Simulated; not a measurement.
Au: the effect of functional

Au:

```
Au
1.0
     1.39224   -2.52139    0.00000
     1.39224    2.52139    0.00000
     0.00000    0.00000    4.82704
Au
2
Direct
  0.33467 0.66533 0.25000
  0.66533 0.33467 0.75000
```

This isn't the form of Au at room conditions, which is fcc.

The cell isn't the ideal one: volume scaled by 0.96.

Alike in all runs:

| Property | Result |
| --- | --- |
| Program | unnamed code |
| Task | single point |
| Potentials or basis | all-electron LAPW, scalar-relativistic |
| Cutoff | 269 eV (chosen from the basis error) |
| Basis error allowed | 0.001 eV/atom |
| k mesh | 11 × 11 × 6 |
| Occupations | fermi-dirac, width 0.05 eV |
| Spin | no spin polarisation |

**Question.** One run gave: pressure -3.4 GPa; largest force 0.03 eV/Å. Which functional did it use?
A. PBEsol
B. r2SCAN
C. LDA

**Answer.** C.

| functional | pressure (GPa) | largest force (eV/Å) |
| --- | --- | --- |
| LDA | -3.4 | 0.03 |
| PBEsol | 1.2 | 0.04 |
| r2SCAN | 6.5 | 0.03 |

Wall times with 2 atoms in the input: PBEsol single point, 1.8 min; LDA single point, 1.9 min; r2SCAN single point, 2.2 min. They ran on one thread of Intel Xeon at 2.5 GHz (Skylake/Cascade Lake). The times give a sense of scale, and aren't a controlled comparison. The hosts were shared, and the program was a development build.
